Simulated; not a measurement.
A relaxed cell of TiS is given with its symmetry left out. It was relaxed at this level from a Materials Project cell.

The calculation used DFT PBE, scalar-relativistic, plane waves, PAW. Cutoff 420 eV, Γ-centred mesh, Gaussian smearing, no spin polarisation.

```cif
data_structure
_symmetry_space_group_name_H-M 'P 1'
_symmetry_Int_Tables_number 1
_cell_length_a 3.2672
_cell_length_b 3.2672
_cell_length_c 3.2198
_cell_angle_alpha 90.000
_cell_angle_beta 90.000
_cell_angle_gamma 120.000
_cell_volume 29.77
loop_
_atom_site_label
_atom_site_type_symbol
_atom_site_fract_x
_atom_site_fract_y
_atom_site_fract_z
_atom_site_occupancy
Ti1 Ti 0.66667 0.33333 0.00000 1
S1 S 0.00000 0.00000 0.50000 1
```

Formation energies are uncorrected and refer to the elements' standard structures at the same level.

Task: What space group does it have?

Result: P-6m2 (No. 187), the tungsten carbide type. Conventional cell: a = 3.267 Å, c = 3.220 Å. Around Ti lie 6 S at 2.48 Å; around S lie 6 Ti at 2.48 Å.

Task: How far does it lie from the elements in energy?

Result: −1.49 eV/atom. A negative formation energy is needed for stability but isn't enough: competing phases decide.

Task: Is it a metal?

Result: There is no gap on the 18×18×18 mesh, but valence and conduction bands overlap by only 0.18 eV, so at this level it is a semimetal.

The last run used an 18×18×18 mesh for its 2-atom cell and Gaussian smearing of 0.10 eV. The zero gap may come from the functional, which often closes small gaps, or the cell may be a true semimetal. The reference form of S is held partly by dispersion forces, which this level lacks. A later test with randomly moved atoms came back to the same energy, though modes that don't fit the test's cell weren't probed.

Wall time of the runs with 2 atoms in the input, where recorded: PBE single point, 9.9 s; PBE cell relaxation, 58 s. They ran on one thread of Intel Xeon at 2.7 GHz. Launch command: `dft run input.yaml --threads 1 --pin off --max-ram 2560MiB --backend cpu --events-out ev --progress --plain --runs-dir out`. This isn't a like-for-like benchmark. The hosts were shared, and the program was a development build.
